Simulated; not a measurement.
A strain series on LiTaO3 (R3c): isotropic on every length

A 10-atom cell of LiTaO3 (R3c) from a materials database, relaxed with r2SCAN in a plane-wave code, then strained (isotropic on every length; changes of length per length, axes as in the cell below) with the atoms relaxed again within the symmetry that is left. Space group R3c (No. 161), trigonal; conventional cell a = 5.137 Å, c = 13.800 Å, 10.51 Å³ an atom. Li is surrounded by 6 O at 2.04–2.28 Å; Ta is surrounded by 6 O at 1.91–2.07 Å; O is surrounded by 2 Ta at 1.91–2.07 Å and 2 Li at 2.04–2.28 Å. The values are computed, spin-unpolarised, and not measurements.

```
Li Ta O
1.0
     2.56827    1.48279    4.60008
    -2.56827    1.48279    4.60008
     0.00000   -2.96558    4.60008
Li Ta O
2 2 6
Cartesian
  0.0000 0.0000 9.8981
  0.0000 0.0000 2.9980
  0.0000 0.0000 0.0040
  0.0000 0.0000 6.9041
  1.0037 1.3190 5.9537
  1.5646 -0.1638 8.2538
  -0.6405 1.4368 8.2538
  -0.9241 -1.2731 8.2538
  0.6405 -1.5287 5.9537
  -1.6442 0.2097 5.9537
```

Gaps are the least over each mesh (PBE 6×6×6, r2SCAN 6×6×6, HSE06 4×4×4 when unstrained) and the special points, which keep their unstrained names; stress is the change from the unstrained cell, compression positive.

```
strain (%)  gap, PBE (eV)  gap, r2SCAN (eV)  gap, HSE06 (eV)                                     edges, HSE06  mean stress, r2SCAN (GPa)  energy rise, r2SCAN (meV/atom)
      -3.0          4.220             4.670            5.761       (0.130, 0.177, 0.177) → (0, 0.401, -0.401)                     +14.96                            39.8
      -2.0          4.134             4.582            5.667  (0.130, 0.177, 0.177) → (-0.062, -0.062, 0.021)                      +9.37                            17.2
       0.0          3.916             4.355            5.422                        (0.146, 0.146, 0.177) → Γ                       0.00                             0.0
      +1.0          3.845             4.279            5.339                          (1/8, 0.146, 0.146) → Γ                      -3.72                             3.8
      +2.0          3.795             4.225            5.279                     (-0.115, -0.104, -0.104) → Γ                      -6.72                            14.5
      +3.0          3.768             4.194            5.244                      Γ → (-0.052, -0.052, 0.010)                      -8.95                            30.8
```

Question: Estimate the row for a strain of -1.0 %.

Answer:
```
strain (%)  gap, PBE (eV)  gap, r2SCAN (eV)  gap, HSE06 (eV)                                     edges, HSE06  mean stress, r2SCAN (GPa)  energy rise, r2SCAN (meV/atom)
      -1.0          4.011             4.455            5.529  (0.135, 0.177, 0.177) → (-0.036, -0.036, 0.010)                      +4.38                             4.2
```

Between zero and the nearest strains the slope of the HSE06 gap against strain is -0.108 eV per percent for negative and -0.082 for positive strain.

No spin-orbit coupling is included; it can move band edges with weight on the heavy atoms by tenths of an eV.

Where an edge lies off the special points, it is a point of the mesh or the k point where a search put PBE's edge or least direct gap, reused for the other functionals, whose own edges may lie a little apart.

Coordinates of k points refer to the reciprocal vectors of the primitive cell of the runs.

The meshes of the hybrids are coarse, so their gaps aren't converged to the digits shown.

Wall times with 10 atoms in the input: PBE single point (7 runs), 5 to 7 s each on 2 threads; r2SCAN single point (7 runs), 11 to 13 s each on 2 threads; HSE06 single point (7 runs), 37 to 68 s each on one NVIDIA H100 GPU, with 2 threads. They ran on 2 threads of AMD EPYC 7R13 (Zen 3), plus one NVIDIA H100 GPU for 7 of the runs. Each time covers all that its run computed. The hosts were shared, so the times are rough. The program was a development build.
